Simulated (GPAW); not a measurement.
# ZrN (Fm-3m) in GPAW: notebook

One crystal, ZrN, is run at these levels: PBE, LDA, PBEsol; tasks: band structure.

All numbers are computed with GPAW 26.7.0; they aren't measurements. Logs are shortened: lines on timing, memory, paths and dates and some standing lists are left out, and cuts for length are marked. The log counts tension as positive stress, the text compression.

### Step 1. The structure

Symmetry: Fm-3m, No. 225, cubic system. The conventional cell has a = 4.600 Å, b = 4.600 Å, c = 4.600 Å, α = 90.00°, β = 90.00°, γ = 90.00°. Around Zr (site symmetry m-3m) lie 6 N at 2.30 Å. N (site symmetry m-3m) has 6 Zr at 2.30 Å as nearest neighbours.

### Step 2. Band structure, PBE

run.py

```python
from ase.dft.bandgap import bandgap
from ase.io import read, write
from ase.units import GPa
from gpaw import GPAW, PW

atoms = read('POSCAR')

calc = GPAW(mode=PW(800),
            xc='PBE',
            kpts={'size': (10, 10, 10), 'gamma': True},
            occupations={'name': 'fermi-dirac', 'width': 0.05},
            nbands=19,
            convergence={'density': 1e-05, 'energy': 1e-05},
            maxiter=150,
            txt='gpaw.txt')
atoms.calc = calc
energy = atoms.get_potential_energy()
forces = atoms.get_forces()
stress = atoms.get_stress()
calc.write('gs.gpw')
write('result.traj', atoms)
print(f'Energy: {energy:.6f} eV')
print('Forces (eV/A):')
print(forces.round(4))
print('Stress (GPa):', (stress / GPa).round(3))
print('Fermi level:', round(calc.get_fermi_level(), 4), 'eV')
print(f'Gap: {bandgap(calc)[0]:.4f} eV, direct: {bandgap(calc, direct=True)[0]:.4f} eV')

path = atoms.cell.bandpath('GXWKGLUWLK,UX', npoints=80, eps=1e-4)
bs_calc = calc.fixed_density(kpts=path, symmetry='off', nbands=28,
                             convergence={'bands': 'CBM+6.0', 'eigenstates': 1e-6}, txt='bands.txt')
bs = bs_calc.band_structure()
bs.write('bs.json')
print(f'Gap on the path: {bandgap(bs_calc)[0]:.4f} eV')
```

POSCAR

```
ZrN
1.0
    0.0000000000      2.3000000000      2.3000000000
    2.3000000000      0.0000000000      2.3000000000
    2.3000000000      2.3000000000      0.0000000000
Zr N
1 1
Direct
    0.5000000000      0.5000000000      0.5000000000
    0.0000000000      0.0000000000      0.0000000000
```

Potentials or basis: GPAW PAW data sets (gpaw-data 1.2.1), pw.

Command:

```sh
$ OMP_NUM_THREADS=1 python run.py
```

gpaw.txt:

```text
__  _  _
 | _ |_)|_||  |
 |__||  | ||/\| - 26.7.0

Input parameters:
  mode=PW(ecut=800.0),
  convergence={'density': 1e-05, 'energy': 1e-05},
  kpts=MonkhorstPack(size=(10, 10, 10), gamma=True),
  maxiter=150,
  nbands=19,
  occupations=Occupations(name='fermi-dirac', width=0.05),
  xc=XC(name='PBE')

Diagonalizing LCAO Hamiltonian
Converting LCAO to pw mode

              Zr

       N

Atoms  # Å, Bohr magnetons
|   | symbol |        x |        y |        z |    initial magnetic moments |
|---|--------|----------|----------|----------|-----------------------------|
| 0 |     Zr | 2.300000 | 2.300000 | 2.300000 | ( 0.0000,  0.0000,  0.0000) |
| 1 |      N | 0.000000 | 0.000000 | 0.000000 | ( 0.0000,  0.0000,  0.0000) |

Unit cell  # Å
| periodic |        x |        y |        z |  lengths |    angles |
|----------|----------|----------|----------|----------|-----------|
|      yes | 0.000000 | 2.300000 | 2.300000 | 3.252691 | 60.000000 |
|      yes | 2.300000 | 0.000000 | 2.300000 | 3.252691 | 60.000000 |
|      yes | 2.300000 | 2.300000 | 0.000000 | 3.252691 | 60.000000 |

Number of symmetries: 48
Symmetry operations  # r_c * U_cc + t_c -> r_c
|    | kind |            matrix            |
|----|------|------------------------------|
|  0 |  σ   |  1, 0, 0,  1, 0,-1,  1,-1, 0 |
|  1 |  C2  |  1, 0, 0,  1,-1, 0,  1, 0,-1 |
|  2 |  E   |  1, 0, 0,  0, 1, 0,  0, 0, 1 |
|  3 |  σ   |  1, 0, 0,  0, 0, 1,  0, 1, 0 |
|  4 |  C4  |  1, 0,-1,  1, 0, 0,  1,-1, 0 |
|  5 |  S6  |  1, 0,-1,  1,-1, 0,  1, 0, 0 |
|  6 |  σ   |  1, 0,-1,  0, 1,-1,  0, 0,-1 |
|  7 |  C3  |  1, 0,-1,  0, 0,-1,  0, 1,-1 |
|  8 |  S6  |  1,-1, 0,  1, 0, 0,  1, 0,-1 |
|  9 |  C4  |  1,-1, 0,  1, 0,-1,  1, 0, 0 |
| 10 |  C3  |  1,-1, 0,  0,-1, 1,  0,-1, 0 |
| 11 |  σ   |  1,-1, 0,  0,-1, 0,  0,-1, 1 |
| 12 |  σ   |  0, 1, 0,  1, 0, 0,  0, 0, 1 |
| 13 |  C4  |  0, 1, 0,  0, 1,-1, -1, 1, 0 |
| 14 |  C3  |  0, 1, 0,  0, 0, 1,  1, 0, 0 |
| 15 |  S6  |  0, 1, 0, -1, 1, 0,  0, 1,-1 |
| 16 |  C2  |  0, 1,-1,  1, 0,-1,  0, 0,-1 |
| 17 |  σ   |  0, 1,-1,  0, 1, 0, -1, 1, 0 |
| 18 |  S4  |  0, 1,-1,  0, 0,-1,  1, 0,-1 |
| 19 |  C4  |  0, 1,-1, -1, 1, 0,  0, 1, 0 |
| 20 |  C3  |  0, 0, 1,  1, 0, 0,  0, 1, 0 |
| 21 |  σ   |  0, 0, 1,  0, 1, 0,  1, 0, 0 |
| 22 |  S6  |  0, 0, 1,  0,-1, 1, -1, 0, 1 |
| 23 |  C4  |  0, 0, 1, -1, 0, 1,  0,-1, 1 |
| 24 |  S4  |  0, 0,-1,  1, 0,-1,  0, 1,-1 |
| 25 |  C3  |  0, 0,-1,  0, 1,-1,  1, 0,-1 |
| 26 |  C2  |  0, 0,-1,  0,-1, 0, -1, 0, 0 |
| 27 |  S6  |  0, 0,-1, -1, 0, 0,  0,-1, 0 |
| 28 |  S4  |  0,-1, 1,  1,-1, 0,  0,-1, 0 |
| 29 |  C4  |  0,-1, 1,  0, 0, 1, -1, 0, 1 |
| 30 |  C2  |  0,-1, 1,  0,-1, 0,  1,-1, 0 |
| 31 |  σ   |  0,-1, 1, -1, 0, 1,  0, 0, 1 |
| 32 |  C3  |  0,-1, 0,  1,-1, 0,  0,-1, 1 |
| 33 |  S6  |  0,-1, 0,  0, 0,-1, -1, 0, 0 |
| 34 |  S4  |  0,-1, 0,  0,-1, 1,  1,-1, 0 |
| 35 |  C2  |  0,-1, 0, -1, 0, 0,  0, 0,-1 |
| 36 |  C2  | -1, 1, 0,  0, 1, 0,  0, 1,-1 |
| 37 |  S6  | -1, 1, 0,  0, 1,-1,  0, 1, 0 |
| 38 |  S4  | -1, 1, 0, -1, 0, 1, -1, 0, 0 |
| 39 |  C3  | -1, 1, 0, -1, 0, 0, -1, 0, 1 |
| 40 |  S6  | -1, 0, 1,  0, 0, 1,  0,-1, 1 |
| 41 |  C2  | -1, 0, 1,  0,-1, 1,  0, 0, 1 |
| 42 |  C3  | -1, 0, 1, -1, 1, 0, -1, 0, 0 |
| 43 |  S4  | -1, 0, 1, -1, 0, 0, -1, 1, 0 |
| 44 |  C2  | -1, 0, 0,  0, 0,-1,  0,-1, 0 |
| 45 |  i   | -1, 0, 0,  0,-1, 0,  0, 0,-1 |
| 46 |  σ   | -1, 0, 0, -1, 1, 0, -1, 0, 1 |
| 47 |  C2  | -1, 0, 0, -1, 0, 1, -1, 1, 0 |

BZ-sampling:
  Number of BZ points: 1000
  Number of IBZ points: 47

  Monkhorst-Pack size: [10, 10, 10]
  Monkhorst-Pack shift: [0.05, 0.05, 0.05]

K-points  # in reciprocal-cell coordinates
|     |                                coordinates |     weight |
|-----|--------------------------------------------|------------|
|   0 | (  0.00000000,   0.00000000,   0.00000000) | 0.00100000 |
|   1 | (  0.10000000,   0.10000000,   0.00000000) | 0.00600000 |
|   2 | (  0.10000000,   0.10000000,   0.10000000) | 0.00800000 |
|   3 | (  0.20000000,   0.10000000,   0.10000000) | 0.01200000 |
|   4 | (  0.20000000,   0.20000000,   0.00000000) | 0.00600000 |
|   5 | (  0.20000000,   0.20000000,   0.10000000) | 0.02400000 |
|   6 | (  0.20000000,   0.20000000,   0.20000000) | 0.00800000 |
|   7 | (  0.30000000,   0.20000000,   0.10000000) | 0.02400000 |
|   8 | (  0.30000000,   0.20000000,   0.20000000) | 0.02400000 |
|   9 | (  0.30000000,   0.30000000,   0.00000000) | 0.00600000 |
| ... |                                            |            |
|  46 | (  0.50000000,   0.50000000,   0.50000000) | 0.00400000 |

Plane wave coefficients: 1267
Cutoff: 800.0 eV

Spin-components: 1 (collinear spins)
Bands:           19
Projectors:      11
Spin-degeneracy: 2
Datatype:        complex128

Parallelization:
  kpt:    1
  domain: 1
  band:   1

Density:
  Valence electrons: 17.0
  Components: 1
  Grid points: [24 24 24]
  Charge: 0.0  # |e|

Potential:
  Grid points: [24 24 24]

species:
  Zr:
    name:    Zirconium
    Z:       40.0
    valence: 12
    core:    28
    charge:  0.0  # [|e|]
    compensation charges:
      type: gauss
      rc: 0.40  # [Å]
      lmax: 2
    cutoffs:
      filter: 2.39  # [Å]
      core: 1.59  # [Å]
    projectors
    | kind |    occ | energy [eV] | rcut [Å] |
    |------|--------|-------------|----------|
    |   4s |  2.000 |     -54.478 |    1.323 |
    |   5s |  2.000 |      -4.438 |    1.323 |
    |   4p |  6.000 |     -32.467 |    1.334 |
    |   5p |  0.000 |      -1.470 |    1.334 |
    |   4d |  2.000 |      -3.600 |    1.244 |
    |    d |        |      23.611 |    1.244 |

    Using partial waves for Zr as LCAO basis

  N:
    name:    Nitrogen
    Z:       7.0
    valence: 5
    core:    2
    charge:  0.0  # [|e|]
    compensation charges:
      type: gauss
      rc: 0.18  # [Å]
      lmax: 2
    cutoffs:
      filter: 1.11  # [Å]
      core: 0.96  # [Å]
    projectors
    | kind |    occ | energy [eV] | rcut [Å] |
    |------|--------|-------------|----------|
    |   2s |  2.000 |     -18.583 |    0.603 |
    |   2p |  3.000 |      -7.089 |    0.529 |
    |    s |        |       8.629 |    0.603 |
    |    p |        |      20.123 |    0.529 |
    |    d |        |       0.000 |    0.577 |

    Using partial waves for N as LCAO basis

Reference energy: -99375.292739  # eV

eigensolver:
  PPCG
  Converge bands: occupied
  niter=2

density mixing:
  MSR1-Mixer
  Pratt-step length: 0.05
  Maximum mixing coefficient: 0.75
  Old densities: 10
  SVD Regularization: 0.005
  Good broyden scale: 1.0
  Trust region scale: 1.0
  Backstep threshold: 4.0
  History deletion threshold: 6.0
  Fourier metric: weight=20.0, sigma=0.015

occupation numbers:
  Fermi-Dirac:
    width: 0.0500  # eV

poisson solver:
  ecut: 6400.0  # eV

xc functional:
  name: PBE with 2 nearest neighbor stencil

convergence criteria:
- Maximum integral of absolute [dens]ity change: 1e-05 electrons / valence electron
- Maximum [total energy] change in last 3 cyles: 1e-05 eV / valence electron
- Maximum integral of absolute [eigenst]ate change: 4e-08 eV^2 / valence electron
maximum number of iterations: 150

SCF iterations
|iter     | |      energy | eigst |  dens |
|---------|-|-------------|-------|-------|
|iter:   1| |  -21.248624 | +0.15 |       |
|iter:   2| |  -20.653131 | -1.83 | -0.89 |
|iter:   3| |  -19.377500 | -1.19 | -0.96 |
|iter:   4| |  -19.372732 | -2.86 | -1.62 |
|iter:   5| |  -19.376050 | -3.16 | -1.81 |
|iter:   6| |  -19.375691 | -4.56 | -2.84 |
|iter:   7| |  -19.375703 | -6.22 | -3.43 |
|iter:   8| |  -19.375703c| -7.07 | -3.97 |
|iter:   9| |  -19.375703c| -7.52c| -4.76 |
|iter:  10| |  -19.375703c| -8.53c| -5.70c|

Converged in 10 steps
Energy contributions relative to reference atoms: (reference = -99375.292739)

Energy contributions:
  Kinetic:          13.376666
  Coulomb:         -15.463189
  Zero:              0.385647
  External:          0.000000
  Xc:              -17.671624
  Entropy:          -0.006408
  Spinorbit:         0.000000
  ----------------------------
  Free energy:     -19.378907
  Extrapolated:    -19.375703

dipole moment: (-11.425467, -11.425467, -11.425467)  # |e|*Ang

Fermi level: 12.814
Eigenvalues  # (at kpt = [0.000, 0.000, 0.000])
| band index |      eig [eV] | occ [0-2] |
|------------|---------------|-----------|
|          0 |       -36.834 |     2.000 |
|        ... |               |           |
|          3 |       -14.476 |     2.000 |
|          4 |        -3.456 |     2.000 |
|          5 |        10.124 |     2.000 |
|          6 |        10.124 |     2.000 |
|          7 |        10.124 |     2.000 |
|          8 |        12.388 |     2.000 |
|          9 |        12.388 |     2.000 |
|         10 |        12.388 |     2.000 |
|         11 |        14.341 |     0.000 |
|         12 |        14.341 |     0.000 |
|         13 |        15.554 |     0.000 |
|         14 |        21.999 |     0.000 |
|         15 |        35.017 |     0.000 |
|         16 |        35.017 |     0.000 |
|         17 |        35.017 |     0.000 |
|         18 |        37.411 |     0.000 |

No gap
No difference between direct/indirect transitions

Forces  # eV/Ang
|        x |        y |        z |
|----------|----------|----------|
| -0.00000 | -0.00000 | -0.00000 |  # Zr   0
|  0.00000 |  0.00000 | -0.00000 |  # N    1

Stress tensor  # eV/Ang^3
|        x |        y |        z |
|----------|----------|----------|
| 0.017570 | 0.000000 | 0.000000 |
| 0.000000 | 0.017570 | 0.000000 |
| 0.000000 | 0.000000 | 0.017570 |

# Writing to gs.gpw (mode='')
```

It took 58 s on 1 thread of Arm Neoverse V1, shared host; peak memory 0.27 GiB.

What came out:

| Item | Value |
| --- | --- |
| Free energy | -19.3789 eV |
| Pressure | -2.8 GPa |
| Band gap along the path | none (metal or under the smearing width) |

Levels at the corners of the path, in eV from the Fermi level:
| point | band 5 | band 6 | band 7 | band 8 | band 9 | band 10 | band 11 | band 12 |
| --- | --- | --- | --- | --- | --- | --- | --- | --- |
| Γ | -16.27 | -2.69 | -2.69 | -2.69 | -0.43 | -0.43 | -0.43 | 1.53 |
| X | -15.70 | -4.61 | -3.46 | -3.20 | -3.20 | 3.29 | 4.43 | 4.43 |
| W | -15.13 | -5.43 | -4.77 | -4.77 | 0.97 | 0.97 | 4.44 | 4.50 |
| K | -15.17 | -5.51 | -4.78 | -4.47 | -0.74 | 3.32 | 3.59 | 5.04 |
| Γ | -16.27 | -2.69 | -2.69 | -2.69 | -0.43 | -0.43 | -0.43 | 1.53 |
| L | -14.12 | -7.64 | -5.67 | -5.67 | 2.93 | 3.00 | 3.00 | 4.67 |
| U | -15.17 | -5.51 | -4.78 | -4.47 | -0.74 | 3.32 | 3.59 | 5.04 |
| W | -15.13 | -5.43 | -4.77 | -4.77 | 0.97 | 0.97 | 4.44 | 4.50 |
| L | -14.12 | -7.64 | -5.67 | -5.67 | 2.93 | 3.00 | 3.00 | 4.67 |
| K | -15.17 | -5.51 | -4.78 | -4.47 | -0.74 | 3.32 | 3.59 | 5.04 |
| U | -15.17 | -5.51 | -4.78 | -4.47 | -0.74 | 3.32 | 3.59 | 5.04 |
| X | -15.70 | -4.61 | -3.46 | -3.20 | -3.20 | 3.29 | 4.43 | 4.43 |

### Step 3. Band structure, PBE, spin-orbit coupling, no magnetisation

run.py, as its differences from that of step 2:

```diff
@@ -1 +1,2 @@
+import numpy as np
 from ase.dft.bandgap import bandgap
@@ -4,2 +5,3 @@
 from gpaw import GPAW, PW
+from gpaw.spinorbit import soc_eigenstates
 
@@ -9,3 +11,3 @@
             xc='PBE',
-            kpts={'size': (10, 10, 10), 'gamma': True},
+            kpts={'size': (7, 7, 7), 'gamma': True},
             occupations={'name': 'fermi-dirac', 'width': 0.05},
@@ -34 +36,7 @@
 print(f'Gap on the path: {bandgap(bs_calc)[0]:.4f} eV')
+
+soc = soc_eigenstates(bs_calc, theta=54.7, phi=45)
+np.savetxt('soc_bands.dat', soc.eigenvalues(), fmt='%.4f')
+mesh = soc_eigenstates('gs.gpw', theta=54.7, phi=45)
+np.savetxt('soc_mesh.dat', mesh.eigenvalues(), fmt='%.4f')
+print('Fermi level with spin-orbit coupling:', round(mesh.fermi_level, 4), 'eV')
```

POSCAR is that of step 2.

Potentials or basis: GPAW PAW data sets (gpaw-data 1.2.1), pw.

Command:

```sh
$ OMP_NUM_THREADS=1 python run.py
```

It took 43 s on 1 thread of Arm Neoverse V1, shared host; peak memory 0.27 GiB.

The run converged. Its results:

| Property | Result |
| --- | --- |
| Free energy | -19.3666 eV |
| Pressure | -2.6 GPa |
| Band gap along the path | none (metal or under the smearing width) |

Levels at the corners of the path, in eV from the Fermi level:
```tsv
point	band 14	band 15	band 16	band 17	band 18	band 19	band 20	band 21
Γ	-2.80	-2.80	-2.80	-0.59	-0.59	-0.59	-0.59	-0.51
X	-3.60	-3.39	-3.39	-3.28	-3.28	3.15	3.15	4.23
W	-4.98	-4.83	-4.83	0.82	0.82	0.85	0.85	4.25
K	-4.92	-4.60	-4.60	-0.87	-0.87	3.18	3.18	3.45
Γ	-2.80	-2.80	-2.80	-0.59	-0.59	-0.59	-0.59	-0.51
L	-5.81	-5.80	-5.80	2.77	2.77	2.85	2.85	2.91
U	-4.92	-4.60	-4.60	-0.87	-0.87	3.18	3.18	3.45
W	-4.98	-4.83	-4.83	0.82	0.82	0.85	0.85	4.25
L	-5.81	-5.80	-5.80	2.77	2.77	2.85	2.85	2.91
K	-4.92	-4.60	-4.60	-0.87	-0.87	3.18	3.18	3.45
U	-4.92	-4.60	-4.60	-0.87	-0.87	3.18	3.18	3.45
X	-3.60	-3.39	-3.39	-3.28	-3.28	3.15	3.15	4.23
```

Caveat: spin-orbit coupling was added after a scalar SCF, so levels and gaps hold it while energy, forces, pressure and moments don't; this program's spin-orbit splittings come out too wide for heavy elements.

### Step 4. Band structure, LDA

run.py

```python
from ase.dft.bandgap import bandgap
from ase.io import read, write
from ase.units import GPa
from gpaw import GPAW, PW

atoms = read('POSCAR')

calc = GPAW(mode=PW(800),
            xc='LDA',
            kpts={'size': (10, 10, 10), 'gamma': True},
            occupations={'name': 'fermi-dirac', 'width': 0.05},
            nbands=19,
            convergence={'density': 1e-05, 'energy': 1e-05},
            maxiter=150,
            txt='gpaw.txt')
atoms.calc = calc
energy = atoms.get_potential_energy()
forces = atoms.get_forces()
stress = atoms.get_stress()
calc.write('gs.gpw')
write('result.traj', atoms)
print(f'Energy: {energy:.6f} eV')
print('Forces (eV/A):')
print(forces.round(4))
print('Stress (GPa):', (stress / GPa).round(3))
print('Fermi level:', round(calc.get_fermi_level(), 4), 'eV')
print(f'Gap: {bandgap(calc)[0]:.4f} eV, direct: {bandgap(calc, direct=True)[0]:.4f} eV')

path = atoms.cell.bandpath('GXWKGLUWLK,UX', npoints=60, eps=1e-4)
bs_calc = calc.fixed_density(kpts=path, symmetry='off', nbands=28,
                             convergence={'bands': 'CBM+6.0', 'eigenstates': 1e-6}, txt='bands.txt')
bs = bs_calc.band_structure()
bs.write('bs.json')
print(f'Gap on the path: {bandgap(bs_calc)[0]:.4f} eV')
```

POSCAR is that of step 3.

Potentials or basis: the program's PAW data sets (release 1.2.1) made for this functional, pw.

Command:

```sh
$ OMP_NUM_THREADS=1 python run.py
```

Run time: 50 s. Hardware: 1 thread of Arm Neoverse V1, shared host; peak memory 0.25 GiB.

Results (log left out):

* Free energy: -21.4240 eV
* Pressure: -15.1 GPa
* Band gap along the path: none (metal or under the smearing width)

Levels at the corners of the path, in eV from the Fermi level:
| point | band 6 | band 7 | band 8 | band 9 | band 10 | band 11 |
| --- | --- | --- | --- | --- | --- | --- |
| Γ | -2.66 | -2.66 | -2.66 | -0.44 | -0.44 | -0.44 |
| X | -4.56 | -3.47 | -3.16 | -3.16 | 3.29 | 4.46 |
| W | -5.42 | -4.73 | -4.73 | 0.98 | 0.98 | 4.47 |
| K | -5.49 | -4.74 | -4.45 | -0.73 | 3.34 | 3.61 |
| Γ | -2.66 | -2.66 | -2.66 | -0.44 | -0.44 | -0.44 |
| L | -7.64 | -5.66 | -5.66 | 2.95 | 3.02 | 3.02 |
| U | -5.49 | -4.74 | -4.45 | -0.73 | 3.34 | 3.61 |
| W | -5.42 | -4.73 | -4.73 | 0.98 | 0.98 | 4.47 |
| L | -7.64 | -5.66 | -5.66 | 2.95 | 3.02 | 3.02 |
| K | -5.49 | -4.74 | -4.45 | -0.73 | 3.34 | 3.61 |
| U | -5.49 | -4.74 | -4.45 | -0.73 | 3.34 | 3.61 |
| X | -4.56 | -3.47 | -3.16 | -3.16 | 3.29 | 4.46 |

Caveat: so large a pressure means that the cell lies far from this level's equilibrium, or that cutoff or potentials fall short.

[end of part 1 of 2]
